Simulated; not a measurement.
**Cd on a Yb site + Yb on a Cd site in YbCd2Sb2**

Computed with a plane-wave PAW code (scalar-relativistic, PAW set soft_2): PBEsol, no spin polarisation, 420 eV cutoff, k-mesh 3×3×3.

The relaxed host crystal (no gap at this level of theory):

```
CELL_PARAMETERS angstrom
4.64118 0.00000 0.00000
-2.32059 4.01938 0.00000
0.00000 0.00000 7.31932
ATOMIC_POSITIONS crystal
Cd 0.33333 0.66667 0.36689
Cd 0.66667 0.33333 0.63311
Sb 0.33333 0.66667 0.77072
Sb 0.66667 0.33333 0.22928
Yb 0.00000 0.00000 0.00000
```

Supercell of 20 atoms, rows of the matrix [[-1,0,-1],[-1,0,1],[2,2,0]] times the cell vectors; Cd on a Yb site at (0.000, 0.000, 0.000); Yb on a Cd site at (0.333, 0.667, 0.367) in fractions of the cell above. Atoms are relaxed at the host's cell, from a start shaken by 0.03 Å near the defect.

Distances from the Cd atom (Å), by shell of the perfect crystal:

| shell | perfect crystal | relaxed, charge 0 |
| --- | --- | --- |
| 6 Sb | 3.16 | 3.11 (3.07 to 3.13) |

| charge | gap of the cell on the mesh (eV) |
| --- | --- |
| 0 | 0.00 |

No formation energy is given, since most atoms moved, so the host may distort by itself.

Caveats: 4f shell without a U, which puts 4f levels too near the Fermi level; most atoms moved far, the host may distort by itself; small supercell, so energies and levels can be off by tenths of an eV; one random start near the defect, so other minima are possible.

Wall times, where recorded: PBEsol cell relaxation (5 atoms), 18 s; PBEsol single point (20 atoms), 18 s; PBEsol relaxation (20 atoms), 4.7 min. They ran on 8 threads of Arm Neoverse V2. Launch command: `dft run input.yaml --threads 8 --pin off --max-ram 14336MiB --backend cpu --events-out ev --progress --plain --runs-dir out`. This isn't a like-for-like benchmark. The machines were shared, and the program was a development build.
